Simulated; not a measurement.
Task: Write an input for a full relaxation of cell and atoms of LuCuS2 with PBEsol (scalar-relativistic), a cutoff of 420 eV (density cutoff 4 times that), a Γ-centred 10×10×6 mesh and Gaussian smearing of 0.05 eV, without spin polarisation. Stop at forces under 0.01 eV/Å and stress under 0.04 GPa, or after 60 steps. Forces, stress and eigenvalues are wanted. The structure:
```
Cu Lu S
1.0
     3.8299524187    0.0000000000    0.0000000000
    -1.9149762093    3.3168360899    0.0000000000
     0.0000000000    0.0000000000    6.0658055101
Cu Lu S
1 1 2
Direct
  0.6666666667 0.3333333333 0.3976766000
  0.3333333333 0.6666666667 0.0028656000
  0.6666666667 0.3333333333 0.7734298600
  0.0000000000 0.0000000000 0.2690279400
```

Result: 
```yaml
crystal:
  lattice:
    - [3.8299524187, 0.0, 0.0]
    - [-1.9149762093, 3.3168360899, 0.0]
    - [0.0, 0.0, 6.0658055101]
  atoms:
    - { symbol: Cu, position: [0.6666666667, 0.3333333333, 0.3976766] }
    - { symbol: Lu, position: [0.3333333333, 0.6666666667, 0.0028656] }
    - { symbol: S, position: [0.6666666667, 0.3333333333, 0.77342986] }
    - { symbol: S, position: [0.0, 0.0, 0.26902794] }
basis:
  ecutwfc: 420
  ecutrho_ratio: 4
kpoints:
  mp_grid: { grid: [10, 10, 6] }
hamiltonian:
  xc: pbesol
scf:
  occupations: { method: gaussian, width: 0.05 }
output:
  forces: true
  stress: true
  eigenvalues: true
relax:
  f_tol: 0.01
  max_steps: 60
  cell: { stress_tol: 0.04 }
```

Launched as:
```sh
dft run input.yaml --threads 4 --pin off --max-ram 4096MiB --backend cpu --events-out ev --progress --plain --runs-dir out
```

Run as written, it has 56 valence electrons, 1461 plane waves at Γ (in the final cell), 6 symmetry operations and 72 irreducible k-points; it took 51 SCF iterations in all. It took roughly 5 core-minutes on a shared host.

The chain of runs began from a structure of the Materials Project database, expanded in volume; all values here are this work's own. Such entries can be computed or ordered models and not known phases.
